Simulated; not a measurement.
Bands of YbSb

```
Yb Sb
1.0
     0.00000    2.96100    2.96100
     2.96100    0.00000    2.96100
     2.96100    2.96100    0.00000
Yb Sb
1 1
Direct
  0.00000 0.00000 0.00000
  0.50000 0.50000 0.50000
```

Atoms are numbered in the order listed.

The cell comes from COD entry 9008773, which wasn't checked; take it as a given geometry.

Where the f shell is localised, expect the real compound to differ from this run without U.

No spin–orbit coupling, which matters for the heavy atoms here.

The calculation used an electronic-structure code, DFT, PBE, all-electron LAPW, scalar-relativistic.

Settings: a Γ-centred 10×10×10 k mesh, Fermi–Dirac smearing of 0.08 eV, basis error target 1 meV/atom, no spin polarisation.

Points in fractions of the reciprocal vectors of this cell: Γ (0, 0, 0), X (0.5, 0, 0.5), U (0.625, 0.25, 0.625), K (0.375, 0.375, 0.75), L (0.5, 0.5, 0.5), W (0.5, 0.25, 0.75). The path joins them by straight lines in the order Γ–X–U–K–Γ–L–W–X; legs that retrace an earlier one aren't tabulated. Energies are in eV from the Fermi level.

**Question.** List the levels at W between -20 and 3.5 eV.

**Answer.** -8.14, -1.99 (×2), -1.95, -0.47 (×2), -0.44 (×3), -0.38, -0.32.

**Question.** List the levels at Γ between -20 and 3.5 eV.

**Answer.** -10.01, -0.69 (×3), -0.44, -0.40 (×3), 1.93 (×3), 2.50 (×3).

**Question.** List the levels at X between -20 and 3.5 eV.

**Answer.** -8.44, -2.55, -0.83 (×2), -0.47, -0.45 (×3), -0.38, 0.36 (×2), 0.44, 3.47.

**Question.** What is the band gap?

**Answer.** none: with an odd electron count and no spin polarisation the bands can't all be full, a metal in this set-up (spin order or a larger cell could open a gap).

Timing: the run behind this (2 atoms in its input) took 47 s (wall time) on one thread (processor not recorded). The program was a development build.
